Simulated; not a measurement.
A plane-wave DFT run (scalar-relativistic PAW potentials unless the input names others): input and command.

```yaml
crystal:
  lattice:
    - [0.0002260026, 2.7645967597, 2.7644752961]
    - [2.7651859082, -0.000465773, 2.7651670717]
    - [2.7653837733, 2.7654864003, -0.000663638]
  atoms:
    - { symbol: Xx, position: [0.4999833316, 0.4999964397, 0.5000101495] }
    - { symbol: S, position: [1.66684e-05, 3.5603e-06, -1.01495e-05] }
basis:
  ecutwfc: 420
kpoints:
  mp_grid: { grid: [10, 10, 10] }
hamiltonian:
  xc: pbe
scf:
  occupations: { method: gaussian, width: 0.15 }
  max_iter: 80
output:
  forces: true
  eigenvalues: true
  stress: true
```

```bash
dft run input.yaml --threads 1 --pin off --max-ram 2560MiB --backend cpu --events-out ev --progress --plain --runs-dir out
```

Problem. What will the program do with this input?

Solution. The program refuses it, because of an unknown element (crystal.atoms[0].symbol: "Y" → "Xx"). With the sound run's settings it is accepted.

Abridged log:
```
Error: YAML parse error: error: line 7 column 17: `Xx` is not an element symbol (H … Og, case-exact)
 --> <input>:7:17
  |
5 |     - [2.7653837733, 2.7654864003, -0.000663638]
6 |   atoms:
7 |     - { symbol: Xx, position: [0.4999833316, 0.4999964397, 0.5000101495] }
  |                 ^ `Xx` is not an element symbol (H … Og, case-exact)
8 |     - { symbol: S, position: [1.66684e-05, 3.5603e-06, -1.01495e-05] }
9 | basis:
  |
```